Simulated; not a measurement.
**Be$_{2}$C, a database entry at a rescaled volume**

```yaml
crystal:
  lattice:
    - [0.00000, 2.17250, 2.17250]
    - [2.17250, 0.00000, 2.17250]
    - [2.17250, 2.17250, 0.00000]
  atoms:
    - { symbol: Be, position: [0.25000, 0.25000, 0.25000] }
    - { symbol: Be, position: [0.75000, 0.75000, 0.75000] }
    - { symbol: C, position: [0.00000, 0.00000, 0.00000] }
```

The numbers come from plane-wave PAW DFT: PBEsol, no spin polarisation, 420 eV, 10×10×10 Γ-centred k points, cold occupations (width 0.0165 eV). Nothing was relaxed.

What does the stress say?

The pressure is -4.7 GPa (compression positive), so with the atoms held at these fractions the cell would first shrink.

What is the formation energy?

-0.26 eV an atom against the elements' usual phases (free molecules for gases, crystals otherwise, with no correction for O₂ or N₂), so it is bound against them; other compounds may still compete. Relaxing would lower it.

Is there a gap, and of what kind?

The gap is 1.07 eV, indirect (the least direct gap found is 4.07 eV). A semilocal functional usually gives too small a gap.

Origin: a database entry at a rescaled volume.

Cost: the run behind this (3 atoms in its input) needed 30 s of wall time on one thread (processor not recorded). The program was a development build.
